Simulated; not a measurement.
Geometry optimisation: input, command and trajectory.

```yaml
crystal:
  lattice:
    - [3.146767, 0.0, 0.0]
    - [0.0, 3.146767, 0.0]
    - [0.0, 0.0, 4.4577]
  atoms:
    - { symbol: Ta, position: [0.0, 0.0, 0.0] }
    - { symbol: Ta, position: [0.5, 0.5, 0.5] }
    - { symbol: C, position: [0.0, 0.0, 0.5] }
    - { symbol: "N", position: [0.5, 0.5, 0.0] }
basis:
  ecutwfc: 420
kpoints:
  mp_grid: { grid: [14, 14, 10] }
hamiltonian:
  xc: pbe
scf:
  occupations: { method: gaussian, width: 0.1 }
output:
  forces: true
  stress: true
  eigenvalues: true
  write_density: true
  write_potential: true
  elf: true
  volumetric_format: npy
relax:
  adjacent_minimum: "off"
  f_tol: 0.005
  max_steps: 80
  cell: { stress_tol: 0.05 }
```

```bash
dft run input.yaml --threads 1 --pin off --max-ram 2560MiB --backend cpu --events-out ev --progress --plain --runs-dir out
```

These are results of DFT PBE, scalar-relativistic, plane waves, PAW, not measurements.

Of 4 frames 4 are shown, positions in Å and forces in eV/Å; the SCF threshold varies from step to step. Steps run on the plane waves of an earlier cell, with a Pulay correction in the pressure. The basis is chosen afresh for the last frame, the zero of the energies, and at times for earlier ones too; energy and pressure step there, also at an unchanged geometry.

```xyz
4
Lattice="3.1468 0.0000 0.0000 0.0000 3.1468 0.0000 0.0000 0.0000 4.4577" Properties=species:S:1:pos:R:3:forces:R:3 pbc="T T T" step=1 free_energy_over_end_meV_per_atom=0.23 pressure_GPa=-1.45
Ta    0.0000    0.0000    0.0000    0.0000    0.0000    0.0000
Ta    1.5734    1.5734    2.2288    0.0000    0.0000    0.0000
C     0.0000    0.0000    2.2288    0.0000    0.0000    0.0000
N     1.5734    1.5734    0.0000    0.0000    0.0000    0.0000
4
Lattice="3.1389 0.0000 0.0000 0.0000 3.1389 0.0000 0.0000 0.0000 4.4493" Properties=species:S:1:pos:R:3:forces:R:3 pbc="T T T" step=2 free_energy_over_end_meV_per_atom=-0.12 pressure_GPa=0.82
Ta    0.0000    0.0000    0.0000    0.0000    0.0000    0.0000
Ta    1.5694    1.5694    2.2247    0.0000    0.0000    0.0000
C     0.0000    0.0000    2.2247    0.0000    0.0000    0.0000
N     1.5694    1.5694    0.0000    0.0000    0.0000    0.0000
4
Lattice="3.1415 0.0000 0.0000 0.0000 3.1415 0.0000 0.0000 0.0000 4.4528" Properties=species:S:1:pos:R:3:forces:R:3 pbc="T T T" step=3 free_energy_over_end_meV_per_atom=-0.12 pressure_GPa=0.00
Ta    0.0000    0.0000    0.0000    0.0000    0.0000    0.0000
Ta    1.5708    1.5708    2.2264    0.0000    0.0000    0.0000
C     0.0000    0.0000    2.2264    0.0000    0.0000    0.0000
N     1.5708    1.5708    0.0000    0.0000    0.0000    0.0000
4
Lattice="3.1415 0.0000 0.0000 0.0000 3.1415 0.0000 0.0000 0.0000 4.4528" Properties=species:S:1:pos:R:3:forces:R:3 pbc="T T T" step=4 free_energy_over_end_meV_per_atom=0.00 pressure_GPa=-0.02
Ta    0.0000    0.0000    0.0000    0.0000    0.0000    0.0000
Ta    1.5708    1.5708    2.2264    0.0000    0.0000    0.0000
C     0.0000    0.0000    2.2264    0.0000    0.0000    0.0000
N     1.5708    1.5708    0.0000    0.0000    0.0000    0.0000
```

Time: 45 s on 1 thread of Intel(R) Xeon(R) Platinum 8259CL CPU @ 2.50GHz (Skylake/Cascade Lake), with other jobs on the host, peak memory 0.58 GiB.

Spin–orbit coupling is left out, which can shift energies with elements as heavy as these. Spin polarisation was left out, and a magnetic state may lie lower.